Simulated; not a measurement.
Si$_{2}$Mo as a strained film

All numbers below come from DFT r2SCAN, scalar-relativistic, plane waves, PAW. (500 eV cutoff, 12×12×6 k-mesh, Gaussian smearing of 0.10 eV, no spin polarisation)

Starting point, cell and atoms relaxed:

```
CELL_PARAMETERS angstrom
3.20175 0.00000 0.00000
0.00000 3.20175 0.00000
0.00000 0.00000 7.81867
ATOMIC_POSITIONS crystal
Si 0.00000 0.00000 0.33529
Si 0.50000 0.50000 0.16471
Si 0.50000 0.50000 0.83529
Si 0.00000 0.00000 0.66471
Mo 0.00000 0.00000 0.00000
Mo 0.50000 0.50000 0.50000
```

The a-b plane is strained alike in both directions, as on a substrate, while c and the atoms relax within the symmetry that the strain leaves. Stress is positive in compression; energies are free energies at the smearing used, per atom. In a metal the modulus and the response of c depend on the k mesh and the smearing, and in simple metals such as Al they can be off by tens of per cent.

| strain (%) | c (Å) | σ in plane (GPa) | ΔE (meV/atom) |
| --- | --- | --- | --- |
| -4.5 | 7.9739 | 26.39 | 92.90 |
| -3.0 | 7.9126 | 16.86 | 40.19 |
| -1.5 | 7.8616 | 7.99 | 9.73 |
| +0.0 | 7.8187 | -0.01 | 0.00 |
| +1.5 | 7.7800 | -7.02 | 9.01 |
| +3.0 | 7.7465 | -13.16 | 34.83 |
| +4.5 | 7.7164 | -18.45 | 75.57 |

Get the biaxial modulus twice, from the stresses and from the energies of the innermost pair.

From stress: M = −Δσ/Δε = (7.99 − (-7.02)) / 0.030 = 500 GPa. Two in-plane directions each store σε/2, so the energy density is Mε²: M = (mean ΔE)/(V ε²) = 9.37 meV / (13.358 Å³ × 0.015²) × 0.16022 GPa Å³/meV = 499 GPa. The two agree.

How well does Mε², with M from the stresses, predict the outermost points?

84.5 meV predicted against 92.9 computed at -4.5 %; 84.5 meV predicted against 75.6 computed at +4.5 %. Compression costs more than stretching, the usual sign of bonds that stiffen as they shorten.

How does c respond, and up to what thickness can a film with 1 % or 2 % misfit stay coherent on a thick substrate?

c answers with ε_c = −0.35 ε. In an isotropic solid that ratio is 2ν/(1 − ν), so ν = r/(2 + r) = 0.15. A film of thickness h stores Mε²h per area, 50.0 mJ/m² per nm at 1 %. The Matthews–Blakeslee balance for pure edge misfit dislocations, h = b/(8πf(1 + ν)) × (ln(h/b) + 1), with b taken as the in-plane vector a = 3.20 Å, solved by iteration, gives 3.9 nm at f = 1 % and 1.4 nm at 2 %. This is an isotropic estimate in which the moduli cancel; the real Burgers vector, glide system, anisotropy and slow kinetics can shift it by a factor of a few, mostly upward.

Cost: 7 runs of about 26 core-minutes in all, on Intel Xeon Processor @ 2.50GHz (Skylake/Cascade Lake) (shared hosts).